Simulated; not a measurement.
**Does relaxation matter for the field gradients of ZrO2 with La replacing Zr?**

Start: a supercell of ZrO2 (fluorite type, Fm-3m) built from a Materials Project structure (computed, not necessarily an observed phase), with all atoms left at the host's positions.

```
La Zr O
1.0
     0.00000    5.09015    5.09015
     5.09015    0.00000    5.09015
     5.09015    5.09015    0.00000
La Zr O
1 7 16
Direct
  0.00000 0.00000 0.00000
  0.00000 0.00000 0.50000
  0.00000 0.50000 0.00000
  0.00000 0.50000 0.50000
  0.50000 0.00000 0.00000
  0.50000 0.00000 0.50000
  0.50000 0.50000 0.00000
  0.50000 0.50000 0.50000
  0.12500 0.12500 0.12500
  0.12500 0.12500 0.62500
  0.12500 0.62500 0.12500
  0.12500 0.62500 0.62500
  0.62500 0.12500 0.12500
  0.62500 0.12500 0.62500
  0.62500 0.62500 0.12500
  0.62500 0.62500 0.62500
  0.37500 0.37500 0.37500
  0.37500 0.37500 0.87500
  0.37500 0.87500 0.37500
  0.37500 0.87500 0.87500
  0.87500 0.37500 0.37500
  0.87500 0.37500 0.87500
  0.87500 0.87500 0.37500
  0.87500 0.87500 0.87500
```

Atom numbers follow the list; atoms alike are taken as one site, whose name carries the number of the first.

Level of theory: DFT, PBE, plane waves and PAW, scalar-relativistic, 420 eV cutoff, Γ-centred 3×3×3 k-points, Fermi–Dirac smearing 0.01 eV, cell charge -1.

The largest force at the start is 3.6 eV/Å. Relaxing the ions at fixed cell moves them by 0.144 Å at most (atom 10, O) and 0.086 Å rms.

```json
{"site": "La", "atom": "1", "moved (Å)": "0.000", "first shell before": "8 O at 2.20 Å", "first shell after": "8 O at 2.35 Å", "V_zz before (10²¹ V/m²)": "0.00", "η before": "–"}
{"site": "Zr2", "atom": "2", "moved (Å)": "0.000", "first shell before": "8 O at 2.20 Å", "first shell after": "8 O at 2.16–2.22 Å", "V_zz before (10²¹ V/m²)": "1.32", "η before": "0.51"}
{"site": "O9", "atom": "9", "moved (Å)": "0.144", "first shell before": "1 La at 2.20 Å, 3 Zr at 2.20 Å", "first shell after": "3 Zr at 2.16 Å, 1 La at 2.35 Å", "V_zz before (10²¹ V/m²)": "-2.36", "η before": "0.00"}
{"site": "O12", "atom": "12", "moved (Å)": "0.038", "first shell before": "4 Zr at 2.20 Å", "first shell after": "4 Zr at 2.17–2.22 Å", "V_zz before (10²¹ V/m²)": "-0.48", "η before": "0.00"}
```

(1) What are V_zz and η after the relaxation?

Answers

(1) 

| site | atom | V_zz after | η after | change of V_zz |
| --- | --- | --- | --- | --- |
| La | 1 | 0.00 | – | 0.00 |
| Zr2 | 2 | -3.40 | 0.76 | – |
| O9 | 9 | -1.66 | 0.00 | +0.70 |
| O12 | 12 | -1.56 | 0.00 | -1.08 |

The largest change of V_zz along a kept axis is on O12, from -0.48 to -1.56. The whole tensor moves most on Zr2, by 2.41 along its most changed direction. In per cent, |V_zz| changes by -30 on O (all sites that start above 0.5, bar those whose gradient vanishes or changes sign or whose main axis turns by over 40°). On Zr2 the largest principal value lies along another axis in the second run, so the two V_zz can't be compared directly. Other sites without a gradient aren't listed.

The defect repeats with the cell of 24 atoms, so it feels its images: sites between two images don't show the values beside a lone defect, and zeros or small values of η there can come from the images' arrangement. This high-symmetry form of ZrO2 is unstable when cold, to shifts of the oxygen columns, towards the tetragonal form. The symmetry of the cell holds that distortion back, wholly or in part, and it would change the field gradients, the more the larger the distortion. A uniform background compensates the cell's charge. Without spin–orbit coupling (the program notes it for La and Zr) the gradients can shift by some per cent, and by up to a factor of two, as the program warns.
Before: The cell keeps the host's lattice, where the PBE pressure is 12 GPa (in a charged cell this depends on the convention for the mean potential). The neighbours have not yet relaxed around the defect (largest force 3.6 eV/Å), so the values at and beside it are those of a strained start, not of the defect in a real crystal.
After: The relaxation keeps the site symmetry m-3m of the start, so the impurity can't leave its site; a start off the site could end lower. The cell keeps the host's lattice, where the PBE pressure is 11 GPa (in a charged cell this depends on the convention for the mean potential).

Time and hardware: of two timed runs behind this (inputs of 24 atoms), the shorter took 21 s of wall time and the longer 53 s, on one thread of Arm Neoverse V2. Launch command: `dft run input.yaml --threads 1 --pin off --max-ram 2560MiB --backend cpu --events-out ev --progress --plain --runs-dir out`. The machines were shared, so the times are rough. The program was a development build.
